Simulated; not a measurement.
# CsI under changes of volume

One of the cells (59.551 Å³/atom); the others are scaled copies at fixed shape and fractional positions:

```
CELL_PARAMETERS angstrom
0.00000 3.90508 3.90508
3.90508 0.00000 3.90508
3.90508 3.90508 0.00000
ATOMIC_POSITIONS crystal
Cs 0.00000 0.00000 0.00000
I 0.50000 0.50000 0.50000
```

The cell comes from a database or a generator and needn't be the stable form of this composition.

```yaml
Program: an electronic-structure code
Functional: PBE
Potentials_or_basis: built-in PAW
Cutoff: "420 eV (not typed: the program's choice for these potentials)"
k_mesh: 6 × 6 × 6
Occupations: fermi-dirac, width 0.05 eV
Spin: no spin polarisation
```

| volume (Å³/atom) | energy over the lowest point (meV/atom) | pressure (GPa) | gap on the mesh (eV) |
| --- | --- | --- | --- |
| 55.978 | ? | ? | ? |
| 57.169 | 5.61 | 0.6 | 3.99 |
| 58.360 | 2.29 | 0.3 | 3.95 |
| 59.551 | 0.47 | 0.1 | 3.91 |
| 60.742 | 0.00 | 0.0 | 3.86 |
| 61.933 | 0.72 | -0.2 | 3.83 |
| 63.124 | 2.49 | -0.3 | 3.79 |

What does the run at 55.978 Å³/atom give?

Energy over the lowest point 10.64 meV/atom; pressure 0.8 GPa; gap on the mesh 4.04 eV.

Worked out: A Birch-Murnaghan fit of order 3 (a polynomial in V^(-2/3)) to the other rows has its minimum at 60.60 Å³/atom with B0 = V·E''(V) = 8.3 GPa and B' = 5.1. It gives 10.64 meV/atom at 55.978 Å³/atom, against the run's 10.64, and -dE/dV = 0.8 GPa, against 0.8. A straight line through the other rows of the gap, of slope -2.03 eV per unit of ln V (its deformation potential), extrapolates to 4.03 eV, against the run's 4.04.

Energies are extrapolated to zero smearing.

Caveats: spin-orbit coupling is left out, which moves the levels of the heavy elements.

Run times: 7 timed runs behind this (PBE single point; inputs of 2 atoms) needed 1.4 to 2.6 s of wall time each (median 2.1 s), on one thread of Intel Xeon at 2.3 GHz. Launch command: `dft run input.yaml --threads 1 --pin off --max-ram 3584MiB --backend cpu --events-out ev --progress --plain --runs-dir out`. The hosts were shared, so the times are rough. The program was a development build.
